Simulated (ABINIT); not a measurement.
Nb2AsC in ABINIT: convergence with k mesh

Crystal: Nb2AsC.

```
Nb As C
1.0
     3.35724    0.00000    0.00000
    -1.67862    2.90746    0.00000
     0.00000    0.00000   11.93196
Nb As C
4 2 2
Direct
  0.33333 0.66667 0.09467
  0.66667 0.33333 0.59467
  0.66667 0.33333 0.90533
  0.33333 0.66667 0.40533
  0.33333 0.66667 0.75000
  0.66667 0.33333 0.25000
  0.00000 0.00000 0.00000
  0.00000 0.00000 0.50000
```

The cell comes from a database or a generator and needn't be the stable form of this composition.

- Program: ABINIT 10.8.3 (patched build)
- Task: single point
- Functional: PBEsol
- Potentials or basis: JTH PAW PBE v2.0
- Cutoff: 517 eV
- k mesh: 1 × 1 × 1
- Occupations: methfessel-paxton, width 0.1 eV
- Spin: no spin polarisation

These are the settings of the first run; the series varies k mesh, with any setting tied to it.

Hardware: 1 thread of Arm Neoverse V2 (shared host).

Q: The values tried are 1 × 1 × 1, 2 × 2 × 1, 3 × 3 × 2, 4 × 4 × 2, 5 × 5 × 2, 6 × 6 × 3, loosest first. From which on does the pressure stay within 0.1 GPa of the tightest run that finished?

A: From 5 × 5 × 2 on.

| k mesh | energy less the tightest run (meV/atom) | pressure (GPa) | largest force (eV/Å) | SCF cycles | CPU time (s) | peak memory (GiB) |
| --- | --- | --- | --- | --- | --- | --- |
| 1 × 1 × 1 | 2144.42 | 5.43 | 8.643 | 16 | 36 | 0.16 |
| 2 × 2 × 1 | 269.27 | -3.47 | 1.062 | 14 | 37 | 0.16 |
| 3 × 3 × 2 | 77.95 | -6.64 | 0.428 | 13 | 69 | 0.18 |
| 4 × 4 × 2 | -12.98 | -8.17 | 0.586 | 12 | 72 | 0.18 |
| 5 × 5 × 2 | -3.14 | -7.99 | 0.451 | 12 | 98 | 0.19 |
| 6 × 6 × 3 | 0.00 | -8.03 | 0.309 | 11 | 120 | 0.2 |

Not settled before the last step: the energy (to 1 meV/atom), the largest force (to 0.005 eV/Å). Meshes of other sizes hit other points, so gaps and Fermi surfaces needn't settle smoothly. The tightest run that finished is the yardstick and may itself not be fully converged.

Caveat, for the tightest run too: the k mesh is coarse (spacing up to 0.36 Å⁻¹), so the values aren't converged; the PAW data sets were made with another functional, which shifts forces and pressure a little.
